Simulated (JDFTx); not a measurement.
The system is CdO (Monteponite).

```
Cd O
1.0
     0.00000    2.34950    2.34950
     2.34950    0.00000    2.34950
     2.34950    2.34950    0.00000
Cd O
1 1
Direct
  0.00000 0.00000 0.00000
  0.50000 0.50000 0.50000
```

Base run:

- Program: JDFTx 1.7.0 (patched build)
- Functional: HLE16
- Potentials or basis: PseudoDojo-SR-PBE-0.5-standard
- Cutoff: 1388 eV
- Density cutoff: 11102 eV
- k mesh: 10 × 10 × 10
- Occupations: fermi-dirac, width 0.05 eV
- Spin: no spin polarisation

Its results: band gap on the k mesh 1.08 eV, indirect (least direct gap 1.98 eV).

Q: The run is repeated on the same cell with these changes: functional from HLE16 to PBE; k mesh from 10 × 10 × 10 to 5 × 5 × 5. What comes out?

A: Band gap on the k mesh none (metal or under the smearing width).

Several settings changed at once, so the effect can't be laid on one alone.

Caveats: some runs use coarse meshes; the potentials were made for a functional far from this one (some runs); this crystal is a semiconductor, whose small gap the functional closes, so the metal is an error of the method (some runs).

A k mesh can miss the band edges.

Wall times with 2 atoms in the input: PBE single point, 22 s on one thread of Intel Xeon 6975P-C (Granite Rapids); HLE16 single point, 4 min on one thread of Arm Neoverse V1. Launch command: `jdftx -c 1 -i CdO.in -o CdO.out`. Each time covers all that its run computed. The hosts were shared with other jobs, which can slow a run.
